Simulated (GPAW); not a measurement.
# BAs (F-43m) in GPAW: settings compared, part 2 of 3

GPAW 26.7.0. Earlier steps stand in the parts before.

## Step 4: Single point, GLLB-SC (atoms moved at random, drawn with an rms of 0.02 Å)

The input, run.py:

```python
from ase.dft.bandgap import bandgap
from ase.io import read, write
from gpaw import GPAW, PW

atoms = read('BAs.xyz')

calc = GPAW(mode=PW(550),
            xc='GLLBSC',
            kpts={'size': (8, 8, 8), 'gamma': True},
            occupations={'name': 'fermi-dirac', 'width': 0.05},
            nbands=11,
            convergence={'density': 1e-05, 'energy': 1e-05},
            maxiter=80,
            txt='gpaw.txt')
atoms.calc = calc
energy = atoms.get_potential_energy()
calc.write('gs.gpw')
write('result.traj', atoms)
print('Fermi level:', round(calc.get_fermi_level(), 4), 'eV')
print(f'Gap: {bandgap(calc)[0]:.4f} eV, direct: {bandgap(calc, direct=True)[0]:.4f} eV')
```

The input, BAs.xyz:

```xyz
2
Lattice="0.0000000000 2.3885000000 2.3885000000 2.3885000000 0.0000000000 2.3885000000 2.3885000000 2.3885000000 0.0000000000" Properties=species:S:1:pos:R:3 pbc="T T T"
As     3.5741633425      3.5966606240      3.5781807995
B     -0.0088923855      0.0224136840     -0.0018510875
```

Potentials or basis: the program's PAW data sets (release 1.2.1) made for this functional, pw.

The run is started by

```sh
> OMP_NUM_THREADS=1 python run.py
```

gpaw.txt:

```text
___ ___ ___ _ _ _
 |   |   |_  | | | |
 | | | | | . | | | |
 |__ |  _|___|_____|  26.7.0
 |___|_|

Input parameters:
  convergence: {density: 1e-05,
                energy: 1e-05}
  kpts: {gamma: True,
         size: (8, 8, 8)}
  maxiter: 80
  mode: {ecut: 550.0,
         name: pw}
  nbands: 11
  occupations: {name: fermi-dirac,
                width: 0.05}
  xc: GLLBSC

System changes: positions, numbers, cell, pbc, initial_charges, initial_magmoms

Initialize ...

species:
  As:
    name:    Arsenic
    Z:       33.0
    valence: 5
    core:    28
    charge:  0.0  # [|e|]
    compensation charges:
      type: gauss
      rc: 0.33  # [Å]
      lmax: 2
    cutoffs:
      filter: 1.87  # [Å]
      core: 2.96  # [Å]
    projectors
    | kind |    occ | energy [eV] | rcut [Å] |
    |------|--------|-------------|----------|
    |   4s |  2.000 |     -16.478 |    1.058 |
    |   4p |  3.000 |      -7.456 |    1.058 |
    |    s |        |      10.734 |    1.058 |
    |    p |        |      19.755 |    1.058 |
    |    d |        |       0.000 |    1.058 |

    Using partial waves for As as LCAO basis

  B:
    name:    Boron
    Z:       5.0
    valence: 3
    core:    2
    charge:  0.0  # [|e|]
    compensation charges:
      type: gauss
      rc: 0.20  # [Å]
      lmax: 2
    cutoffs:
      filter: 1.14  # [Å]
      core: 1.38  # [Å]
    projectors
    | kind |    occ | energy [eV] | rcut [Å] |
    |------|--------|-------------|----------|
    |   2s |  2.000 |     -10.319 |    0.635 |
[... 83 lines left out ...]

Number of atoms: 2
Number of atomic orbitals: 8
Number of bands in calculation: 11
Number of valence electrons: 8
Bands to converge: occupied

... initialized

Initializing position-dependent things.

Density initialized from atomic densities
Creating initial wave functions:
  8 bands from LCAO basis set
  3 bands from random numbers

                   As

       B

Atomic positions and initial magnetic moments

Positions:
   0 As     3.574163    3.596661    3.578181    ( 0.0000,  0.0000,  0.0000)
   1 B     -0.008892    0.022414   -0.001851    ( 0.0000,  0.0000,  0.0000)

Unit cell:
           periodic     x           y           z      points  spacing
  1. axis:    yes    0.000000    2.388500    2.388500    20     0.1379
  2. axis:    yes    2.388500    0.000000    2.388500    20     0.1379
  3. axis:    yes    2.388500    2.388500    0.000000    20     0.1379

  Lengths:   3.377849   3.377849   3.377849
  Angles:   60.000000  60.000000  60.000000

Effective grid spacing dv^(1/3) = 0.1505

iter:   1   -11.394142
iter:   2   -12.671999   -1.37  -0.80
iter:   3   -12.508731   -3.18  -0.74
iter:   4   -12.267446   -2.10  -0.85
iter:   5   -12.287623   -2.96  -1.23
iter:   6   -12.289756   -4.04  -1.25
iter:   7   -12.325758   -3.71  -1.29
iter:   8   -12.318153   -3.80  -1.24
iter:   9   -12.278925   -3.54  -1.24
iter:  10   -12.219244   -2.64  -1.36
iter:  11   -12.180157   -4.25  -2.26
iter:  12   -12.180442   -4.93  -2.61
iter:  13   -12.174076   -5.87  -3.30
iter:  14   -12.174718   -6.65  -3.26
iter:  15   -12.174884   -7.61c -4.38
iter:  16   -12.174744   -8.28c -4.21
iter:  17   -12.174735  -10.43c -4.67
iter:  18   -12.174761c  -9.43c -4.79
iter:  19   -12.174758c -11.45c -5.59c

Converged after 19 iterations.

Dipole moment: (4.103114, 3.665602, 3.999221) |e|*Ang

Energy contributions relative to reference atoms: (reference = -62124.502065)

Kinetic:        +37.516875
Potential:      -33.907412
External:        +0.000000
XC:             -15.908096
Entropy (-ST):   -0.000000
Local:           +0.123875
SIC:             +0.000000
--------------------------
Free energy:    -12.174758
Extrapolated:   -12.174758

GLLBSC response reference energy: 7.65237 eV (from HOMO)

Showing only first 2 kpts
 Kpt  Band  Eigenvalues  Occupancy
  0     2      7.59268    1.99999
  0     3      7.65238    1.99997
  0     4     10.92507    0.00000
  0     5     10.97177    0.00000

  1     2      7.12615    2.00000
  1     3      7.20865    2.00000
  1     4     11.06982    0.00000
  1     5     11.51206    0.00000

Fermi level: 8.21516

Gap: 1.199 eV
Transition (v -> c):
  (s=0, k=0, n=3, [0.00, 0.00, 0.00]) -> (s=0, k=192, n=4, [0.38, 0.00, 0.38])
Direct/indirect transitions are different
Direct gap: 3.273 eV
Transition at: (s=0, k=0, n=3, [0.00, 0.00, 0.00])
Writing to gs.gpw (mode='')
```

stdout:

```text
Fermi level: 8.2152 eV
Gap: 1.1990 eV, direct: 3.2727 eV
```

The run converged, but some of its settings lie outside the range that counts as converged, so its numbers aren't taken as properties of the crystal.

Results:

- Band gap on the k mesh, Kohn-Sham part alone: 1.20 eV, indirect (least direct gap 3.27 eV)

Caveat: a model potential gives levels but no total energy.

## Step 5: Dielectric tensor, GLLB-SC (atoms moved at random, drawn with an rms of 0.02 Å)

The input, run.py:

```python
import numpy as np
from ase.dft.bandgap import bandgap
from ase.io import read, write
from gpaw import GPAW, PW
from gpaw.response.df import DielectricFunction

atoms = read('BAs.xyz')

calc = GPAW(mode=PW(550),
            xc='GLLBSC',
            kpts={'size': (8, 8, 8), 'gamma': True},
            occupations={'name': 'fermi-dirac', 'width': 0.001},
            nbands=11,
            convergence={'density': 1e-06},
            maxiter=150,
            txt='gpaw.txt')
atoms.calc = calc
energy = atoms.get_potential_energy()
calc.write('gs.gpw')
write('result.traj', atoms)
print('Fermi level:', round(calc.get_fermi_level(), 4), 'eV')
print(f'Gap: {bandgap(calc)[0]:.4f} eV, direct: {bandgap(calc, direct=True)[0]:.4f} eV')

for size in [(11, 11, 11), (15, 15, 15)]:
    name = 'x'.join(str(n) for n in size)
    dense = calc.fixed_density(kpts={'size': size, 'gamma': True},
                               nbands=26, convergence={'bands': 20},
                               update_fermi_level=True, txt=f'dense-{name}.txt')
    dense.write(f'{name}.gpw', mode='all')
    df = DielectricFunction(f'{name}.gpw', frequencies=np.array([0.0]), hilbert=False, eta=0.001,
                            ecut=80, nbands=20, intraband=False, txt=f'df-{name}.txt')
    for xc in ['RPA', 'LR0.1', 'ALDA_X']:
        for direction in ['x', 'y', 'z', [0, 1, 1], [1, 0, 1], [1, 1, 0]]:
            e0, e = df.get_macroscopic_dielectric_constant(xc=xc, direction=direction)
            print(f'{name} {xc} {direction}: {e0:.4f} without, {e:.4f} with local fields')
```

BAs.xyz is that of step 4.

Potentials or basis: the program's PAW data sets (release 1.2.1) made for this functional, pw.

The run is started by

```sh
> OMP_NUM_THREADS=1 python run.py
```

gpaw.txt:

```text
___ ___ ___ _ _ _
 |   |   |_  | | | |
 | | | | | . | | | |
 |__ |  _|___|_____|  26.7.0
 |___|_|

Input parameters:
  convergence: {density: 1e-06}
  kpts: {gamma: True,
         size: (8, 8, 8)}
  maxiter: 150
  mode: {ecut: 550.0,
         name: pw}
  nbands: 11
  occupations: {name: fermi-dirac,
                width: 0.001}
  xc: GLLBSC

System changes: positions, numbers, cell, pbc, initial_charges, initial_magmoms

Initialize ...

species:
  As:
    name:    Arsenic
    Z:       33.0
    valence: 5
    core:    28
    charge:  0.0  # [|e|]
    compensation charges:
      type: gauss
      rc: 0.33  # [Å]
      lmax: 2
    cutoffs:
      filter: 1.87  # [Å]
      core: 2.96  # [Å]
    projectors
    | kind |    occ | energy [eV] | rcut [Å] |
    |------|--------|-------------|----------|
    |   4s |  2.000 |     -16.478 |    1.058 |
    |   4p |  3.000 |      -7.456 |    1.058 |
    |    s |        |      10.734 |    1.058 |
    |    p |        |      19.755 |    1.058 |
    |    d |        |       0.000 |    1.058 |

    Using partial waves for As as LCAO basis

  B:
    name:    Boron
    Z:       5.0
    valence: 3
    core:    2
    charge:  0.0  # [|e|]
    compensation charges:
      type: gauss
      rc: 0.20  # [Å]
      lmax: 2
    cutoffs:
      filter: 1.14  # [Å]
      core: 1.38  # [Å]
    projectors
    | kind |    occ | energy [eV] | rcut [Å] |
    |------|--------|-------------|----------|
    |   2s |  2.000 |     -10.319 |    0.635 |
    |   2p |  1.000 |      -4.115 |    0.635 |
    |    s |        |      16.892 |    0.635 |
    |    p |        |      23.096 |    0.635 |
    |    d |        |       0.000 |    0.635 |

    Using partial waves for B as LCAO basis

Reference energy: -62124.502065  # eV

Spin-paired calculation

Convergence criteria:
 Maximum [total energy] change in last 3 cyles: 0.0005 eV / valence electron
 Maximum integral of absolute [dens]ity change: 1e-06 electrons / valence electron
 Maximum integral of absolute [eigenst]ate change: 4e-08 eV^2 / valence electron
 Maximum number of scf [iter]ations: 150
 (Square brackets indicate name in SCF output, whereas a 'c' in
 the SCF output indicates the quantity has converged.)

Symmetries present (total): 1

  ( 1  0  0)
  ( 0  1  0)
  ( 0  0  1)

512 k-points: 8 x 8 x 8 Monkhorst-Pack grid + [1/16,1/16,1/16]
260 k-points in the irreducible part of the Brillouin zone
       k-points in crystal coordinates                weights
   0:     0.00000000    0.00000000    0.00000000          1/512
   1:     0.00000000    0.00000000    0.12500000          2/512
   2:     0.00000000    0.00000000    0.25000000          2/512
   3:     0.00000000    0.00000000    0.37500000          2/512
   4:     0.00000000    0.00000000    0.50000000          1/512
   5:     0.00000000    0.12500000   -0.37500000          2/512
   6:     0.00000000    0.12500000   -0.25000000          2/512
   7:     0.00000000    0.12500000   -0.12500000          2/512
   8:     0.00000000    0.12500000    0.00000000          2/512
   9:     0.00000000    0.12500000    0.12500000          2/512
          ...
 259:     0.50000000    0.50000000    0.50000000          1/512

Wave functions: Plane wave expansion
  Cutoff energy: 550.000 eV
  Number of coefficients (min, max): 786, 821
  Pulay-stress correction: 0.000000 eV/Ang^3 (de/decut=0.000000)
  Using FFTW library
  ScaLapack parameters: grid=1x1, blocksize=None
  Wavefunction extrapolation:
    Improved wavefunction reuse through dual PAW basis

Occupation numbers: Fermi-Dirac:
  width: 0.0010  # eV

Eigensolver
   Davidson(niter=2)

Densities:
  Coarse grid: 20*20*20 grid
  Fine grid: 40*40*40 grid
  Total Charge: 0.000000

Density mixing:
  Method: separate
  Backend: msr1
  Linear mixing parameter: 0.05
  old densities: 10
  Width of damping distribution: 1.1
  Damping of long wavelength oscillations: 20

Hamiltonian:
  XC and Coulomb potentials evaluated on a 40*40*40 grid
  Using the GLLBSC Exchange-Correlation functional
  External potential:
    NoExternalPotential

XC parameters: GLLBSC functional being used consists of
  -----------------------------------------------------------------------
  | Weight | Module     | Description                                   |
  -----------------------------------------------------------------------
  |  1.000 | SCREENING  | GGA_X_PBE_SOL with 2 nearest neighbor stencil |
  |  1.000 | RESPONSE   | eps=0.0500 eV                                 |
  |  1.000 | XC         | GGA_C_PBE_SOL with 2 nearest neighbor stencil |
  -----------------------------------------------------------------------

Number of atoms: 2
Number of atomic orbitals: 8
Number of bands in calculation: 11
Number of valence electrons: 8
Bands to converge: occupied

... initialized

Initializing position-dependent things.

Density initialized from atomic densities
Creating initial wave functions:
  8 bands from LCAO basis set
  3 bands from random numbers

                   As

       B

Atomic positions and initial magnetic moments

Positions:
   0 As     3.574163    3.596661    3.578181    ( 0.0000,  0.0000,  0.0000)
   1 B     -0.008892    0.022414   -0.001851    ( 0.0000,  0.0000,  0.0000)

Unit cell:
           periodic     x           y           z      points  spacing
  1. axis:    yes    0.000000    2.388500    2.388500    20     0.1379
  2. axis:    yes    2.388500    0.000000    2.388500    20     0.1379
  3. axis:    yes    2.388500    2.388500    0.000000    20     0.1379

  Lengths:   3.377849   3.377849   3.377849
  Angles:   60.000000  60.000000  60.000000

Effective grid spacing dv^(1/3) = 0.1505

iter:   1   -11.394142
iter:   2   -12.671999   -1.37  -0.80
iter:   3   -12.508730   -3.18  -0.74
iter:   4   -12.267446   -2.10  -0.85
iter:   5   -12.287622   -2.96  -1.23
iter:   6   -12.289756   -4.04  -1.25
iter:   7   -12.325758   -3.71  -1.29
iter:   8   -12.318153   -3.80  -1.24
iter:   9   -12.278925   -3.54  -1.24
iter:  10   -12.219244   -2.64  -1.36
iter:  11   -12.180157   -4.25  -2.26
iter:  12   -12.180442   -4.93  -2.61
iter:  13   -12.174076   -5.87  -3.30
iter:  14   -12.174718   -6.65  -3.26
iter:  15   -12.174884c  -7.61c -4.38
iter:  16   -12.174744c  -8.28c -4.21
iter:  17   -12.174735c -10.43c -4.67
iter:  18   -12.174761c  -9.43c -4.79
iter:  19   -12.174758c -11.45c -5.59
iter:  20   -12.174755c -11.40c -5.94
iter:  21   -12.174756c -12.77c -6.09c

Converged after 21 iterations.

Dipole moment: (4.103113, 3.665601, 3.999219) |e|*Ang

Energy contributions relative to reference atoms: (reference = -62124.502065)

Kinetic:        +37.517044
Potential:      -33.907571
External:        +0.000000
XC:             -15.908104
Entropy (-ST):   -0.000000
Local:           +0.123875
SIC:             +0.000000
--------------------------
Free energy:    -12.174756
Extrapolated:   -12.174756

GLLBSC response reference energy: 7.65237 eV (from HOMO)

Showing only first 2 kpts
 Kpt  Band  Eigenvalues  Occupancy
  0     2      7.59268    2.00000
  0     3      7.65237    2.00000
  0     4     10.92507    0.00000
  0     5     10.97177    0.00000

  1     2      7.12615    2.00000
  1     3      7.20865    2.00000
  1     4     11.06982    0.00000
  1     5     11.51206    0.00000

Fermi level: 7.67134

Gap: 1.199 eV
Transition (v -> c):
  (s=0, k=0, n=3, [0.00, 0.00, 0.00]) -> (s=0, k=192, n=4, [0.38, 0.00, 0.38])
Direct/indirect transitions are different
Direct gap: 3.273 eV
Transition at: (s=0, k=0, n=3, [0.00, 0.00, 0.00])
Writing to gs.gpw (mode='')
```

df-11x11x11.txt:

```text
FrequencyGridDescriptor(from 0.000 to 0.000 eV, 1 points)
FrequencyGridDescriptor(from 0.000 to 0.000 eV, 1 points)

Calculating chi0 body with:
    Ground state adapter containing:
    Number of spins: 1
    Number of kpoints: 1331
    Number of irreducible kpoints: 666
    Number of completely occupied states: 4
    Number of partially occupied states: 4

[... 383 lines left out ...]
      (3,3)   0.00000000  0.00000000  yes
      (4,-4)  0.00000000  0.00000000  yes
      (4,-3)  0.00000000  0.00000000  yes
      (4,-2)  0.00000001  0.00000000  yes
      (4,-1)  0.00000000  0.00000000  yes
      (4,0)   0.00000518  0.00000026  yes
      (4,1)   0.00000002  0.00000000  yes
      (4,2)   0.00000000  0.00000000  yes
      (4,3)   0.00000012  0.00000001  yes
      (4,4)   0.00000369  0.00000018  yes
      In total: 0.999996500376631 of the surface norm square is covered on average
      In total: 0.999996500376631 of the surface norm square could be covered on average

Finished calculating f(G)
```

Results:

| Property | Result |
| --- | --- |
| Band gap on the k mesh, Kohn-Sham part alone | 1.20 eV, indirect (least direct gap 3.27 eV) |
| Electronic dielectric tensor (diagonal) | 8.92 |

Electronic dielectric tensor:
```
8.92 0.02 0.05
0.02 8.92 0.00
0.05 0.00 8.92
```

Caveat: a model potential gives levels but no total energy; the long-wavelength limit can be off by a per cent or two; response on these states lacks terms of the Hamiltonian; an odd mesh through Γ misses points on the zone boundary, where band edges often lie.

(Continued in part 3 of 3.)
